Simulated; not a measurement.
# Two states of FeCO₃

```
Fe C O
1.0
     2.35182    1.35782    5.15389
    -4.70364    2.71564   10.30778
     0.00000   -2.71564    5.15389
Fe C O
4 4 12
Direct
  0.00000 0.00000 0.00000
  0.00000 0.50000 0.00000
  0.50000 0.25000 0.50000
  0.50000 0.75000 0.50000
  0.25000 0.12500 0.25000
  0.25000 0.62500 0.25000
  0.75000 0.37500 0.75000
  0.75000 0.87500 0.75000
  0.52450 0.48775 0.25000
  0.52450 0.98775 0.25000
  0.25000 0.26225 0.97550
  0.25000 0.76225 0.97550
  0.97550 0.12500 0.52450
  0.97550 0.62500 0.52450
  0.47550 0.01225 0.75000
  0.47550 0.51225 0.75000
  0.75000 0.23775 0.02450
  0.75000 0.73775 0.02450
  0.02450 0.37500 0.47550
  0.02450 0.87500 0.47550
```

Level: PBE, with U = 2.89 eV and J = 1.0 eV on Fe d (all-electron-ortho-atomic projectors); 420 eV; 5×3×5 Γ-centred mesh; fermi-dirac occupations (width 0.1 eV); the program, fixed geometry.

State A: Fe1 down, Fe2 down, Fe3 up, Fe4 up (collinear spin). State B: Fe1 up, Fe2 down, Fe3 up, Fe4 down (collinear spin).

Problem. Compare the two self-consistent states.

Solution. State A is lower by 1.3 meV an atom at zero smearing.

```
state  free energy (meV/atom)  largest moment in a small sphere (μB)  net moment (μB/cell)  gap on mesh (eV)  pressure (GPa)  largest force (eV/Å)
    A                     0.0                                   3.42                  0.00              1.50             3.0                  0.26
    B                     1.3                                   3.43                  0.00              1.52             3.1                  0.28
```

Origin: a database entry at a rescaled volume. Caveats: an odd or shifted mesh can miss the band edges, so this level's true gap may be smaller; gaps of Fe, Co and Ni magnets come out low on these datasets.

Of two timed runs behind this (inputs of 20 atoms), the shorter needed 99 s of wall time and the longer 2.4 min, on 4 threads (processor not recorded). The program was a development build.
